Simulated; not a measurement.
(010) slab cut from the bulk of MoP4, 15 Å of vacuum:

```yaml
crystal:
  lattice:
    - [5.34181, 0.00000, 0.00000]
    - [2.07032, 5.48217, 0.00000]
    - [0.00000, 0.00000, 24.78314]
  atoms:
    - { symbol: P, position: [0.72270, 0.18941, 0.30263] }
    - { symbol: P, position: [0.27730, 0.31059, 0.30263] }
    - { symbol: P, position: [0.77730, 0.81059, 0.32801] }
    - { symbol: P, position: [0.22270, 0.68941, 0.32801] }
    - { symbol: P, position: [0.77864, 0.31727, 0.38571] }
    - { symbol: P, position: [0.22136, 0.18273, 0.38571] }
    - { symbol: Mo, position: [0.50000, 0.75000, 0.40177] }
    - { symbol: Mo, position: [0.50000, 0.25000, 0.45509] }
    - { symbol: P, position: [0.22136, 0.68273, 0.47115] }
    - { symbol: P, position: [0.77864, 0.81727, 0.47115] }
    - { symbol: P, position: [0.22270, 0.18941, 0.52885] }
    - { symbol: P, position: [0.77730, 0.31059, 0.52885] }
    - { symbol: P, position: [0.27730, 0.81059, 0.55423] }
    - { symbol: P, position: [0.72270, 0.68941, 0.55423] }
    - { symbol: P, position: [0.27864, 0.31727, 0.61193] }
    - { symbol: P, position: [0.72136, 0.18273, 0.61193] }
    - { symbol: Mo, position: [0.00000, 0.75000, 0.62799] }
    - { symbol: Mo, position: [0.00000, 0.25000, 0.68131] }
    - { symbol: P, position: [0.72136, 0.68273, 0.69737] }
    - { symbol: P, position: [0.27864, 0.81727, 0.69737] }
```

Theory: DFT PBE, scalar-relativistic, plane waves, PAW. Settings: cutoff 420 eV, Γ-centred mesh 7×7×1 on the computed 20-atom cell, Gaussian smearing of 0.10 eV; no spin polarisation. A dipole correction removes the field between periodic images along c.

This base run converges in 10 iterations with a largest force of 2.353 eV/Å and a work function of 4.50 eV on the top face.

One setting at a time is then changed, some of them on purpose to poor values; changes count from the base run, energies are extrapolated to zero smearing, γ keeps the base's bulk energy, atoms stay where they are, a change of functional drops any dispersion correction, and risky runs are capped at 50 to 100 iterations.

Task: What happens with occupations fermi-dirac 0.3 eV?

Result: It converges in 8 iterations; ΔE (meV/atom) +0.4, Δγ (J/m²) +0.002, Δφ top (eV) +0.14, largest force (eV/Å) 2.131, largest change of a force (eV/Å) 0.443.

Task: What happens with vacuum of 5 Å?

Result: It converges in 11 iterations; ΔE (meV/atom) -0.5, Δγ (J/m²) -0.003, Δφ top (eV) -0.60, largest force (eV/Å) 2.375, largest change of a force (eV/Å) 0.040.

Task: What happens with the slab thickened to 40 atoms (same faces, atoms at the bulk's places)?

Result: It converges in 13 iterations; ΔE (meV/atom) -128.1, Δγ (J/m²) -0.010, Δφ top (eV) -0.04, largest force (eV/Å) 2.563.

Task: What happens with functional PBEsol?

Result: It converges in 10 iterations; Δφ top (eV) +0.06, largest force (eV/Å) 2.641, largest change of a force (eV/Å) 0.288.

Task: What happens with mixing β = 0.9?

Result: It converges in 10 iterations; ΔE (meV/atom) 0.0, Δγ (J/m²) 0.000, Δφ top (eV) 0.00, largest force (eV/Å) 2.353, largest change of a force (eV/Å) 0.000.

In some of the runs (vacuum 5) charge leaks into the vacuum, so their work functions can be off.

Cost: 7 runs of about 9.7 core-minutes in all, on AMD EPYC 9R45 (Zen 5) (shared hosts).